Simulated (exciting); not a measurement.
# V: equation of state with PBEsol

V:

```
V
1.0
    -1.51435    1.51435    1.51435
     1.51435   -1.51435    1.51435
     1.51435    1.51435   -1.51435
V
1
Cartesian
  0.0000 0.0000 0.0000
```

| Property | Result |
| --- | --- |
| Program | exciting (release sodium) |
| Task | equation of state |
| Functional | PBEsol |
| Potentials or basis | all-electron LAPW+lo, shipped species files, valence relativity iora* |
| rgkmax | 9 |
| k mesh | 12 × 12 × 12 |
| Occupations | fermi-dirac, width 0.05 eV |
| Spin | collinear spin, ferromagnetic start |

| Item | Value |
| --- | --- |
| Equilibrium volume | outside the volumes run |

Energy against volume, from the lowest point:
| volume (Å³/atom) | energy (meV/atom) |
| --- | --- |
| 13.058 | 0.00 |
| 13.336 | 5.96 |
| 13.613 | 18.31 |
| 13.891 | 36.45 |
| 14.169 | 59.50 |
| 14.447 | 87.51 |
| 14.725 | 119.65 |

Caveat: the minimum lies near or beyond the end of the volumes run.
